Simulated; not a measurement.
The calculation used DFT PBE, scalar-relativistic, plane waves, PAW. Settings: cutoff 420 eV, Γ-centred meshes spaced at most about 0.3 Å⁻¹, and about 0.25 Å⁻¹ or finer for metals (2π included), Gaussian smearing. No spin polarisation.

Each guess is relaxed in cell and atoms at zero pressure, on a coarse mesh first where it starts far from rest and then on a converged one. The steps can't lower the symmetry of the start, but it can rise. Energies are static (0 K, no zero-point motion).

This guess for InSb isn't its lowest structure:

```
In Sb
1.0
     4.09226    0.00000    0.00000
     0.00000    4.09226    0.00000
     0.00000    0.00000    8.10989
In Sb
2 2
Cartesian
  2.0461 0.0000 8.0612
  0.0000 2.0461 0.0487
  2.0461 2.0461 4.0549
  0.0000 0.0000 4.0549
```

**Question.** What does it relax into?

**Answer.** P4/nmm at 34.0 Å³/atom → P4/mmm (CuAu (L1_0) type) at 28.3 Å³/atom. Conventional cell: a = 3.300 Å, c = 5.192 Å. Around In lie 4 In at 3.30 Å and 8 Sb at 3.49 Å; Sb has 4 Sb at 3.30 Å and 8 In at 3.49 Å.

```
CELL_PARAMETERS angstrom
3.29994 0.00000 0.00000
0.00000 3.29994 0.00000
0.00000 0.00000 5.19156
ATOMIC_POSITIONS crystal
In 0.50000 0.50000 0.00000
Sb 0.00000 0.00000 0.50000
```

**Question.** Compare it with the lowest InSb structure at this level.

**Answer.** It lies 209 meV/atom above the lowest of the 15 forms computed, a structure that the Crystallography Open Database (COD) lists, of the zinc blende type. Space group F-43m (No. 216), cubic, a = 6.635 Å. In has 4 Sb at 2.87 Å; Sb is surrounded by 4 In at 2.87 Å. That form has 36.5 Å³/atom and no gap on its mesh, nor has the guess's end. Counting Sb atoms around In (those within 1.25 times the shortest such distance or 1.15 times the sum of covalent radii; the shortest distance is added where it is long for a bond), the guess's end has In 8 from 3.5 Å and the lowest form has In 4.

Spin–orbit coupling, which can matter for Sb, is left out. The zero gap of F-43m may come from the functional, which often closes small gaps. Some structure types and database cells were kept out of the candidates from the start, so a known form may be missing.
